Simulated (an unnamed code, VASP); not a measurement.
## Two plane-wave programs on BeTe

```xyz
2
Lattice="0.0000 2.7700 2.7700 2.7700 0.0000 2.7700 2.7700 2.7700 0.0000" Properties=species:S:1:pos:R:3 pbc="T T T"
Be    0.0000    0.0000    0.0000
Te    4.1815    4.1815    4.1550
```

Change from the starting cell: all Te atoms moved +0.037 Å, as atom 2 along Cartesian [1 1 0].

Alike in both runs: task single point; functional PBE; k mesh 8 × 8 × 8; occupations gaussian, width 0.05 eV; no spin polarisation.

|  | VASP | unnamed code |
| --- | --- | --- |
| version | VASP 6.6.1 | unnamed code |
| potentials or method | VASP PAW PBE potentials, release 64 (Be, Te) | scalar-relativistic, plane waves, PAW |
| plane-wave cutoff (eV) | 520 | 420 |
| valence electrons in the cell | 8 | 18 |

The unnamed code gave:

| Property | Result |
| --- | --- |
| gap on the k mesh at the Fermi level (eV) | 1.74 |
| least direct gap on the mesh (eV) | 3.39 |
| pressure (GPa) | 4.3 |
| largest component of the traceless stress (GPa) | 0.60 |
| rms of the force components (eV/Å) | 0.166 |

Task: Estimate VASP's values.

Result: gap on the k mesh at the Fermi level (eV): 1.73; least direct gap on the mesh (eV): 3.37; pressure (GPa): 4.5; largest component of the traceless stress (GPa): 0.62; rms of the force components (eV/Å): 0.168.

Atom by atom the forces differ by 0.002 eV/Å (rms over components). The functional is the same, so the differences come from potentials, cutoffs and numerics. The two sets of potentials don't hold the same shells in valence.

Caveats: spin-orbit coupling is left out, which moves the levels of the heavy elements. A k mesh can miss the band edges.
